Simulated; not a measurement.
## Ti2C under pressure: fit and missing row

Ti2C, R-3m, a = 3.084 Å, c = 14.484 Å. The structure is a Materials Project entry; whether it is the stable form wasn't checked. The program: PBE, PAW, 420 eV, Γ-centred 15×15×15 mesh on 3 atoms, Gaussian smearing 0.10 eV; no spin polarisation. Cell and atoms are relaxed at each pressure, and no other structure is tried, so the rows at high pressure may lie past a change of phase.

```
V (Å³/atom) P (GPa)
     10.242    60.02
     11.328    29.99
          ?    15.00
     12.565     8.00
     12.971     3.00
     13.252     0.03
     13.574    -3.01
```

**Question.** Take V0 = 13.252 Å³/atom, count pressures from its P0 = 0.03 GPa, fit the third-order Birch–Murnaghan form to the other rows, and predict the missing volume.

**Answer.** With the Eulerian strain f = ½[(V0/V)^(2/3) − 1] and y = (P − P0)/[3f(1 + 2f)^(5/2)], the form is the line y = B0 + 1.5 B0 (B0′ − 4) f. Rows (f, y): 0.09370, 138.9; 0.05512, 139.5; 0.01806, 134.6; 0.00720, 132.7; -0.00794, 132.8. Means f = 0.03323, y = 135.70; Σ(Δf)² = 0.006738, ΣΔfΔy = 0.4909; the slope is their ratio. y = 133.3 + 72.84 f GPa, so B0 = 133.3 GPa and B0′ = 4 + 2 × (72.84)/(3 × 133.3) = 4.36. P = 15.00 GPa is met at f = 0.03158 (y = 135.60), so V = V0 (1 + 2f)^(−3/2) = 12.089 Å³/atom. The run gave 12.096 Å³/atom, so the fit is 0.007 Å³/atom too low, within the rms miss on the fitted rows (0.011 Å³/atom).

The mesh isn't the same in all rows (15×15×15, 18×18×18).

Time and hardware: 7 of the runs behind this (inputs of 3 atoms) took 68 s to 3.1 min of wall time each (median 2.2 min), on one thread of Intel Xeon 6975P-C (Granite Rapids), where recorded. Among them: PBE cell relaxation, 68 s. Some hosts were shared, so the times are rough. The program was a development build.
